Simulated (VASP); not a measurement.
Write the native input for VASP 6.6.1 that does the following.

```
Task                   : relaxation of cell and atoms
Functional             : PBEsol
Dispersion             : D3(BJ)
Potentials or basis    : VASP PAW PBE potentials, release 64 (Cu, Te)
Cutoff                 : 520 eV
k mesh                 : 10 × 8 × 6
Occupations            : gaussian, width 0.02 eV
Spin                   : collinear spin, ferromagnetic start
Starting moments       : [1, 1, 0, 0] μB
Further INCAR settings : ALGO = Normal; EDIFF = 1e-07; IBRION = 2; EDIFFG = -0.002; NSW = 80; ISIF = 3
```

The structure of CuTe lies in POSCAR:

```
CuTe
1.0
    3.1550000000      0.0000000000      0.0000000000
    0.0000000000      4.0920000000      0.0000000000
    0.0000000000      0.0000000000      6.9560000000
Cu Te
2 2
Direct
    0.0000000000      0.5000000000      0.4527000000
    0.5000000000      0.0000000000      0.5473000000
    0.0000000000      0.0000000000      0.2213000000
    0.5000000000      0.5000000000      0.7787000000
```

One way to write it, as run:

INCAR

```
  ALGO = Normal
  EDIFF = 1E-7
  EDIFFG = -0.002
  ENCUT = 520
  GGA = PS
  IBRION = 2
  ISIF = 3
  ISMEAR = 0
  ISPIN = 2
  IVDW = 12
  LASPH = T
  LCHARG = F
  LMAXMIX = 4
  LORBIT = 11
  LREAL = F
  LWAVE = F
  MAGMOM = 1 1 0 0
  NELM = 100
  NSW = 80
  PREC = Accurate
  SIGMA = 0.02
```

KPOINTS

```
k-points
0
Gamma
  10 8 6
```

Potentials or basis: VASP PAW PBE potentials, release 64 (Cu, Te).

Run with:

```console
$ cat potpaw_PBE.64/Cu/POTCAR potpaw_PBE.64/Te/POTCAR > POTCAR
$ mpirun -np 1 vasp_std > vasp.out
```

Results of the run:

```yaml
Relaxed_volume: 19.93 Å³/atom
Relaxed_cell: a = 3.103 Å, b = 3.931 Å, c = 6.538 Å, α = 90.00°, β = 90.00°, γ = 90.00°
Space_group_after_relaxing_to_0.05_Å: Pmmn (No. 59)
Energy_gained_by_relaxing: 45.9 meV/atom
Ionic_steps: 35
Pressure_after_relaxing: 0.0 GPa
Band_gap_on_the_k_mesh: none (metal or under the smearing width)
Net_moment: 0.00 μB per cell
Valence_electrons_inside_the_program's_atomic_spheres: Cu 10.04; Te 3.37
Dispersion_energy_per_atom: -0.481 eV
```

Caveat: the PAW data sets were made with another functional, which shifts forces and pressure a little; the volume moved by -11 % from the deposited cell, more than functionals usually miss.

It took 56 min on 1 thread of Intel(R) Xeon(R) 6975P-C (Granite Rapids), with other jobs on the host, peak memory 0.55 GiB.
